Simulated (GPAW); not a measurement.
Runs of GPAW 26.7.0 on GaP. The structure is hexagonal, space group P6_3mc (No. 186). The conventional cell has a = 3.842 Å, b = 3.842 Å, c = 6.333 Å, α = 90.00°, β = 90.00°, γ = 120.00°. Around Ga (site symmetry 3m) lie 4 P at 2.36 to 2.37 Å. Around P (site symmetry 3m) lie 4 Ga at 2.36 to 2.37 Å. Measurements of this composition are mostly on another form, of space group No. 216.

```csv
task,level,potentials or basis,spin,cell,k mesh,cutoff (eV),smearing,kernel,eta,response ecut,domega0,response k mesh,gap on the mesh (eV),pressure (GPa),relaxed volume (Å³/atom),largest force (eV/Å)
energy-loss spectrum,LDA,"the program's PAW data sets (release 1.2.1) made for this functional, pw",off,cell strained at random at fixed volume,7 × 6 × 4,450,fermi-dirac 0.001 eV,RPA,0.3 eV,50 eV,0.1 eV,5 × 5 × 3,1.05,-,-,-
relaxation of cell and atoms,BLYP+D4,"PAW data sets generated in the run's folder for this functional, pw",off,relaxed,6 × 6 × 3,600,fermi-dirac 0.05 eV,-,-,-,-,-,(a),0.0,(b),-
relaxation of cell and atoms,r2SCAN+D4,"GPAW PAW data sets (gpaw-data 1.2.1), pw",off,relaxed,6 × 6 × 3,600,fermi-dirac 0.05 eV,-,-,-,-,-,1.77,0.0,20.33,0.01
single point,LDA,"the program's PAW data sets (release 1.2.1) made for this functional, pw",off,cell strained at random at fixed volume,7 × 6 × 4,450,fermi-dirac 0.01 eV,-,-,-,-,-,1.05,-0.7,-,0.31
band structure,PBEsol,"PAW data sets generated in the run's folder for this functional, pw","SOC, no magnetisation",as given,6 × 6 × 3,600,fermi-dirac 0.05 eV,-,-,-,-,-,1.29,1.5,-,0.01
```

Question: Estimate the missing entries.

Answer: (a) 1.40; (b) 20.58.

Caveats: an odd mesh through Γ misses points on the zone boundary, where band edges often lie (some runs); the data sets keep Ga 3d, Li 1s and Be 1s frozen, and some such compounds lay over 1.5 % in volume off other programs (some runs); the real-space grid changes only in steps as the cell moves (some runs); the highest transitions drop out of the frequency grid (some runs); the PAW data sets were made with another functional, which shifts forces and pressure a little (some runs); the cutoff is short for stress and forces, so pressures can be off by a GPa or more (some runs); spin-orbit coupling was added after a scalar SCF, so levels and gaps hold it while energy, forces, pressure and moments don't (some runs).

A k mesh can miss the band edges, and rows without SOC leave out spin-orbit coupling on Ga.

Runs at the PBE level aren't shown here.

Run times: 5 timed runs behind this (inputs of 4 atoms) took 39 s to 6.8 min of wall time each (median 2.1 min), on one thread of Arm Neoverse V1 or Intel Xeon at 2.7 GHz. Among them: LDA single point, 39 s; PBEsol band structure with spin-orbit coupling, 96 s; BLYP+D4 cell relaxation, 2.1 min; r2SCAN+D4 cell relaxation, 5.3 min. This isn't a like-for-like benchmark. The hosts were shared with other jobs, which can slow a run.
